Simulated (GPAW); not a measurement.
The system is SiOs.

```xyz
2
Lattice="2.9378 0.0000 0.0000 0.0000 2.9378 0.0000 0.0000 0.0000 2.9378" Properties=species:S:1:pos:R:3 pbc="T T T"
Os    0.0000    0.0000    0.0000
Si    1.4689    1.4689    1.4689
```

The cell comes from a database or a generator and needn't be the stable form of this composition.

Base run:

| Item | Value |
| --- | --- |
| Program | GPAW 26.7.0 |
| Functional | PBEsol |
| Potentials or basis | PAW data sets generated in the run's folder for this functional |
| Cutoff | 600 eV |
| Basis | pw |
| k mesh | 9 × 9 × 9 |
| Occupations | gaussian, width 0.1 eV |
| Spin | no spin polarisation |

Its results: band gap on the k mesh none (metal or under the smearing width); pressure -0.9 GPa.

Question: The run is repeated on the same cell with these changes: functional from PBEsol to PBE; potentials or basis from PAW data sets generated in the run's folder for this functional to GPAW PAW data sets (gpaw-data 1.2.1). What comes out?

Answer: Band gap on the k mesh none (metal or under the smearing width); pressure 6.5 GPa.

Wall-clock times with 2 atoms in the input: PBE single point, 12 s; PBEsol single point, 16 s. They ran on one thread of Arm Neoverse V1. Each time covers all that its run computed. The hosts were shared with other jobs.
